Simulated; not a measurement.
Runs of the program on TaNi3. The structure is tetragonal, space group I4/mmm (No. 139). The conventional cell has a = 3.627 Å, b = 3.627 Å, c = 7.455 Å, α = 90.00°, β = 90.00°, γ = 90.00°. Around Ta (site symmetry 4/mmm) lie 12 Ni at 2.56 to 2.60 Å. Ni (site symmetry 4/mmm) has 4 Ta at 2.56 Å and 8 Ni at 2.60 Å as nearest neighbours. Around Ni (site symmetry -4m2) lie 8 Ni at 2.56 to 2.60 Å and 4 Ta at 2.60 Å.

```tsv
spin	fixed moment (μB)	pressure (GPa)	moment (μB)
collinear, ferromagnetic start	4.5	7.2	4.50
collinear, program default start	0.0	(b)	0.00
collinear, ferromagnetic start	3.0	0.6	3.00
collinear, ferromagnetic start	2.2	-2.1	2.20
collinear, ferromagnetic start	1.5	(a)	1.50
```

Alike in all rows: task single point; level PBEsol; potentials or basis built-in PAW; cell as given; k mesh 9 × 9 × 9; cutoff (eV) 420; smearing fermi-dirac 0.05 eV.

Task: Fill in the values left out.

Result: (a) -4.4; (b) -6.7.

Caveats: the total moment is fixed, so each spin has its own Fermi level; the PAW data sets come from PBE, with cores solved anew for the run's functional, which leaves a small shift of forces and pressure; the thresholds are loose for stress.

Time and hardware: 5 timed runs behind this (PBEsol single point; inputs of 4 atoms) took 8.6 to 11 s of wall time each (median 10 s), on 2 threads of Arm Neoverse V2. Launch command: `dft run input.yaml --threads 2 --pin off --max-ram 5632MiB --backend cpu --events-out ev --progress --plain --runs-dir out`. The hosts were shared with other jobs. The program was a development build.
